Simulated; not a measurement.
SnS$_{2}$: C interstitial

Computed with an electronic-structure code, DFT PBE, scalar-relativistic, plane waves, PAW. Settings: 420 eV cutoff, 2×2×2 k-mesh, shifted by half a step, Gaussian smearing of 0.01 eV, collinear spin in charge +1, +3 alone.

Host crystal, relaxed:

```
CELL_PARAMETERS angstrom
0.00000 5.27515 5.27515
5.27515 0.00000 5.27515
5.27515 5.27515 0.00000
ATOMIC_POSITIONS crystal
Sn 0.62500 0.12500 0.12500
Sn 0.12500 0.62500 0.12500
Sn 0.12500 0.12500 0.62500
Sn 0.12500 0.12500 0.12500
S 0.36494 0.87835 0.87835
S 0.87835 0.36494 0.87835
S 0.87835 0.87835 0.36494
S 0.87835 0.87835 0.87835
S 0.88506 0.37165 0.37165
S 0.37165 0.88506 0.37165
S 0.37165 0.37165 0.88506
S 0.37165 0.37165 0.37165
```

Supercell of 48 atoms, rows in host cell vectors: -1 1 1; -1 1 -1; -1 -1 1. Atoms relax at the host's cell, keeping the symmetry that the supercell leaves at the site. The cell is small, so energies carry finite-size errors of tenths of an eV. The host's Kohn–Sham gap is 1.20 eV. Atoms are taken from and returned to the elements' standard states. Charged cells are corrected for image charges with the computed static dielectric tensor (mean 14.0) and aligned with the host's potential at far atoms (alignment terms reach 0.38 eV; the program doubts the alignment in some charges, where it is up to 0.38 eV). No band-filling term is added, and the Fermi level counts from the host's valence band top.

Starting moments were lost in some runs.

Defect: C interstitial at (0.125, 0.625, 0.625) of the host cell.

Q: What is the formation energy of the neutral defect?

A: 6.24 eV.

Q: Does the neutral defect carry a moment, and how do its surroundings relax?

A: The neutral run had no spin polarisation, so a moment wasn't tested. The nearest neighbours before are 6 S at 2.67 Å; after relaxation the atoms near the site are 6 S at 2.51 Å; the largest move is 0.16 Å.

Q: Charges +3, +2, +1, 0 were computed. Which is stable where in the gap?

A: Among the charges computed the stable one is +2 at the valence band top, changing to +1 at 0.88 eV, changing to 0 at 1.17 eV. In charge +3 the extra carrier would gain by moving to a band edge of the host, so it isn't bound in the gap. In charge +3, +1 the cell has partly filled bands: a level of the defect may be part filled, the carrier may sit in the host's bands, or levels may cross between the k points, so transitions that involve it are doubtful. Other sites of the defect weren't tried. Levels between neighbouring charges: (+3/+2) -0.36 eV, (+2/+1) 0.88 eV, (+1/0) 1.17 eV.

Cost: 5 runs of about 37 core-minutes in all, on Arm Neoverse V1 (shared hosts).